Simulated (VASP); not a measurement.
# CoS under changes of volume

One of the cells (16.782 Å³/atom); the others are scaled copies at fixed shape and fractional positions:

```xyz
4
Lattice="3.6474 0.0000 0.0000 0.0000 3.6474 0.0000 0.0000 0.0000 5.0461" Properties=species:S:1:pos:R:3 pbc="T T T"
Co    1.8237    1.8237    0.0000
Co    0.0000    0.0000    0.0000
S     0.0000    1.8237    1.1854
S     1.8237    0.0000    3.8607
```

Measurements of this composition are mostly on another form, of space group No. 194.

| Property | Result |
| --- | --- |
| Program | VASP 6.6.1 |
| Functional | PBE |
| Potentials or basis | VASP PAW PBE potentials, release 64 (Co, S) |
| Cutoff | 520 eV |
| k mesh | 7 × 7 × 6 |
| Occupations | fermi-dirac, width 0.05 eV |
| Spin | collinear spin, ferromagnetic start |
| Starting moments | [2.0, 2.0, 0.0, 0.0] μB |

```tsv
volume (Å³/atom)	energy over the lowest point (meV/atom)	pressure (GPa)	moment (μB per cell)	largest force (eV/Å)
15.466	48.16	12.0	0.91	1.472
15.795	?	?	?	?
16.124	12.24	5.6	0.94	0.729
16.782	0.00	0.5	0.96	0.097
17.111	1.22	-1.7	0.98	0.183
17.441	6.64	-3.6	1.00	0.442
```

What does the run at 15.795 Å³/atom give?

Energy over the lowest point 26.90 meV/atom; pressure 8.6 GPa; moment 0.92 μB per cell; largest force 1.086 eV/Å.

Worked out: A Birch-Murnaghan fit of order 3 (a polynomial in V^(-2/3)) to the other rows has its minimum at 16.86 Å³/atom with B0 = V·E''(V) = 114 GPa and B' = 4.8 at fixed shape and positions, which overstates the stiffness. It gives 26.89 meV/atom at 15.795 Å³/atom, against the run's 26.90, and -dE/dV = 8.7 GPa, against 8.6. A straight line through the other rows of the moment, of slope 0.0437 μB per Å³/atom, gives 0.92 μB, against the run's 0.92.

Energies are extrapolated to zero smearing.

Caveats: forces of over 1 eV/Å show positions far from the minimum, so gaps and moduli don't describe the material at rest (some runs).

Time and hardware: 6 timed runs behind this (PBE equation of state; inputs of 4 atoms) needed 87 to 95 s of wall time each (median 92 s), on one MPI rank of Intel Xeon Platinum 8559C (Emerald Rapids). Launch command: `mpirun -np 1 vasp_std > vasp.out`. The hosts were shared, so the times are rough.
